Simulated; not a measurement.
**Compressing YTe: a fit and a missing row**

YTe, Fm-3m, a = 6.168 Å. The structure is a COD entry; whether it is the stable form wasn't checked. The program: PBE, PAW, 420 eV, Γ-centred 12×12×12 mesh on 2 atoms, Gaussian smearing 0.10 eV; no spin polarisation. Symmetry fixes shape and atoms, so the cell is only scaled; pressure is positive in compression.

| V (Å³/atom) | P (GPa) |
| --- | --- |
| 25.810 | ? |
| 26.690 | 7.20 |
| 27.570 | 4.41 |
| 28.450 | 2.03 |
| 29.330 | 0.01 |
| 30.210 | -1.71 |
| 31.090 | -3.17 |
| 32.263 | -4.79 |

Task: Take V0 = 29.330 Å³/atom, count pressures from its P0 = 0.01 GPa, fit the third-order Birch–Murnaghan form to the other rows, and predict the missing pressure.

Result: With the Eulerian strain f = ½[(V0/V)^(2/3) − 1] and y = (P − P0)/[3f(1 + 2f)^(5/2)], the form is the line y = B0 + 1.5 B0 (B0′ − 4) f. Rows (f, y): 0.03245, 63.1; 0.02106, 62.8; 0.01026, 62.4; -0.00976, 61.7; -0.01905, 61.3; -0.03078, 60.9. Means f = 0.0006967, y = 62.033; Σ(Δf)² = 0.003004, ΣΔfΔy = 0.1066; the slope is their ratio. y = 62.01 + 35.49 f GPa, so B0 = 62.0 GPa and B0′ = 4 + 2 × (35.49)/(3 × 62.01) = 4.38. At V = 25.810, f = 0.04449, y = 63.59 and P = 10.51 GPa. The run gave 10.48 GPa, so the fit is 0.03 GPa too high, a small miss on the scale of the series.

Wall-clock times with 2 atoms in the input, where recorded: PBE single point (7 runs), 2.5 to 4.7 s each; PBE cell relaxation, 16 s. They ran on one thread of Arm Neoverse V2. Each time covers all that its run computed. The hosts were shared, so the times are rough. The program was a development build.
